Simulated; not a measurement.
**K2SnH6O6: a run for the field gradients**

```yaml
crystal:
  lattice:
    - [3.270499531, 1.8882237846, 4.271]
    - [-3.270499531, 1.8882237846, 4.271]
    - [0.0, -3.7764475692, 4.271]
  atoms:
    - { symbol: K, position: [0.2895964893, 0.2895964893, 0.2895964893] }
    - { symbol: K, position: [0.7104035107, 0.7104035107, 0.7104035107] }
    - { symbol: Sn, position: [0.0, 0.0, 0.0] }
    - { symbol: H, position: [0.241243816, 0.3632595897, 0.8087864786] }
    - { symbol: H, position: [0.8087864786, 0.241243816, 0.3632595897] }
    - { symbol: H, position: [0.3632595897, 0.8087864786, 0.241243816] }
    - { symbol: H, position: [0.758756184, 0.6367404103, 0.1912135214] }
    - { symbol: H, position: [0.1912135214, 0.758756184, 0.6367404103] }
    - { symbol: H, position: [0.6367404103, 0.1912135214, 0.758756184] }
    - { symbol: O, position: [0.3004768, 0.1825824881, 0.7962941116] }
    - { symbol: O, position: [0.7962941116, 0.3004768, 0.1825824881] }
    - { symbol: O, position: [0.1825824881, 0.7962941116, 0.3004768] }
    - { symbol: O, position: [0.6995232, 0.8174175119, 0.2037058884] }
    - { symbol: O, position: [0.2037058884, 0.6995232, 0.8174175119] }
    - { symbol: O, position: [0.8174175119, 0.2037058884, 0.6995232] }
kpoints:
  mp_grid: { grid: [5, 5, 5] }
scf:
  occupations: { method: fermi_dirac, width: 0.02 }
  max_iter: 100
hamiltonian:
  xc: pbe
  pseudopotentials: { kind: paw }
output:
  forces: true
  stress: true
  populations: true
  efg:
    quadrupole_moments_barn: { K: 0.0603, Sn: -0.132, H: 0.00285783, O: -0.02558 }
    contact_densities: true
magnetization:
  spin_polarized: [1, 2]
```

The quadrupole moment typed for Sn is that of the 23.9 keV Mössbauer state of ¹¹⁹Sn; the ground state has I = 1/2 and no quadrupole moment.

```sh
dft run input.yaml --threads 1 --pin off --max-ram 2560MiB --backend cpu --events-out ev --progress --plain --runs-dir out
```

Problem. Does this calculation finish, and if not, why?

Solution. The input was rejected before any iteration. The input holds a value of the wrong type. The program says:

```
Error: YAML parse error: error: line 38 column 19: expected string scalar
  --> <input>:38:19
   |
36 |     contact_densities: true
37 | magnetization:
38 |   spin_polarized: [1, 2]
   |                   ^ expected string scalar
```

Against a sound input the change was `magnetization.spin_polarized`: not typed → [1, 2]; `scf.max_iter`: not typed → 100.

With the sound settings the run converges and gives V_zz (10²¹ V/m²) K -0.75 (η 0.00), Sn -2.81 (η 0.00), H 3.43 (η 0.04), O 10.32 (η 0.93). These hold for the positions as typed, which a relaxation reached. Without spin–orbit coupling (the program notes it for Sn) the gradients can shift by some per cent, and by up to a factor of two, as the program warns. The entry's hydrogen positions were far off; the other atoms hardly move on relaxation.
